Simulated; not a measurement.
This input for TaSe₂ was spoiled on purpose:

```yaml
crystal:
  lattice:
    - [3.471070496179, 0.0, 0.0]
    - [-1.73553524809, 3.006035228018, 0.0]
    - [0.0, 0.0, 14.2597867989]
  atoms:
    - { symbol: Ta, position: [0.0, 0.0, 0.25], spin: -1.0 }
    - { symbol: Ta, position: [0.0, 0.0, 0.75], spin: -1.0 }
    - { symbol: Se, position: [0.3333333333333, 0.6666666666667, 0.1324401899] }
    - { symbol: Se, position: [0.6666666666667, 0.3333333333333, 0.6324401899] }
    - { symbol: Se, position: [0.3333333333333, 0.6666666666667, 0.3675598101] }
    - { symbol: Se, position: [0.6666666666667, 0.3333333333333, 0.8675598101] }
basis:
  ecutwfc: "400 K"
  ecutrho_ratio: 4
kpoints:
  mp_grid: { grid: [10, 10, 2] }
hamiltonian:
  xc: pbe
scf:
  occupations: { method: gaussian, width: 0.05 }
  max_iter: 75
output:
  forces: true
  stress: true
magnetization:
  spin_polarized: true
```

Launched as:
```sh
dft run input.yaml --threads 4 --pin off --max-ram 7168MiB --backend cpu --events-out ev --progress --plain --runs-dir out
```

**Question.** What is wrong with it?

**Answer.** A cutoff in the wrong unit. Against the sound input: basis.ecutwfc: 420 → "400 K" (the cap on iterations is only a precaution).

What the program printed:

```
Error: inconsistent input (basis.ecutwfc, kpoints): the smallest per-k basis holds n_pw = 0 plane waves (k-point 1, counted from 0 among those solved) but the deck needs at least 46 band(s) per channel, and no run solves more bands than the smallest per-k basis has plane waves; raise basis.ecutwfc until the smallest per-k basis, which caps the automatic band count, holds at least 46 plane waves
```

The input was refused before any iteration. Run time: 0.09 s on 4 threads of Intel(R) Xeon(R) Platinum 8259CL CPU @ 2.50GHz (Skylake/Cascade Lake), on a shared host, peak memory 0.1 GiB. The run before the change (PBE, 420 eV, 10×10×2 mesh) gave:

```tsv
run	P (GPa)	gap on the mesh (eV)	cell moment (μB)	largest force component (eV/Å)
sound	0.0	metal	-0.26	0.001
```

The two runs also differ in their start: the sound one had the moments -0.07, -0.07, 0.00, 0.00, 0.00, 0.00 μB typed, and went on from the state of an earlier run.

The chain of runs began from a cell as deposited in COD, expanded in volume. The relaxation kept the space group but changed the cell's proportions, one axis by 7 % at equal volume, so the results may not describe the measured structure. The database's entry of this formula in the relaxed cell's space group, P6_3/mmc, has axes of 3.430 × 3.430 × 12.710 Å and 21.58 Å³/atom (1965), the relaxed one 3.471 × 3.471 × 14.260 Å and 24.80.

Of that run: The run wasn't fully tested for a lower electronic state. So small a moment in a metal hangs on mesh and smearing, and semilocal functionals can overstate it, so the real crystal may have none. The structure is built of weakly bound layers, and this functional has no dispersion term, so their spacing and all that hangs on it (volume, the soft elastic constants, low modes, dielectric constants) are poorly given.
